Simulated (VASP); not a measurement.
Write the native input for VASP 6.6.1 that does the following.

| Property | Result |
| --- | --- |
| Task | single point |
| Functional | PBE |
| Potentials or basis | VASP PAW PBE potentials, release 64 (Zr_sv, Pb_d, O) |
| Cutoff | 520 eV |
| k mesh | 6 × 6 × 6 |
| Occupations | gaussian, width 0.05 eV |
| Spin | no spin polarisation |
| Dipole correction | no |
| Further INCAR settings | ALGO = Fast; EDIFF = 1e-07; NBANDS = 30 |

The structure of ZrPbO3 lies in POSCAR:

```
ZrPbO3
1.0
    4.2089330000      0.0000000000      0.0000000000
    0.0000000000      4.2089330000      0.0000000000
    0.0000000000      0.0000000000      4.2089330000
Zr Pb O
1 1 3
Direct
   -0.0504004303     -0.0504004303     -0.0356384860
    0.5000000000      0.5000000000      0.5000000000
    0.5000000000      0.0000000000      0.0000000000
    0.0000000000      0.0000000000      0.5000000000
    0.0000000000      0.5000000000      0.0000000000
```

The cell comes from a database or a generator and needn't be the stable form of this composition.

The cell isn't the ideal one: atom 1 (Zr) moved by (-0.300, -0.150) A along [1 1 0] and z.

The input as run:

INCAR

```
  ALGO = Fast
  EDIFF = 1E-7
  ENCUT = 520
  GGA = PE
  ISIF = 2
  ISMEAR = 0
  LASPH = True
  LCHARG = False
  LREAL = False
  LWAVE = False
  NBANDS = 30
  NELM = 100
  PREC = Accurate
  SIGMA = 0.05
```

KPOINTS

```
k-points
0
Gamma
  6 6 6
```

Potentials or basis: VASP PAW PBE potentials, release 64 (Zr_sv, Pb_d, O).

Launch:

```bash
$ cat potpaw_PBE.64/Zr_sv/POTCAR potpaw_PBE.64/Pb_d/POTCAR potpaw_PBE.64/O/POTCAR > POTCAR
$ mpirun -np 1 vasp_std > vasp.out
```

Results of the run:

```
Pressure               : 3.4 GPa
Largest force          : 3.987 eV/Å
Band gap on the k mesh : 2.24 eV, indirect (least direct gap 2.35 eV)
```

Caveat: spin-orbit coupling is left out, which as a rule narrows the gap of such compounds by several tenths of an eV; forces of over 1 eV/Å show positions far from the minimum, so gaps and moduli don't describe the material at rest.

Wall time 7.8 min on 1 thread of AMD EPYC 7R13 Processor (Zen 3), on a shared host, peak memory 0.25 GiB.
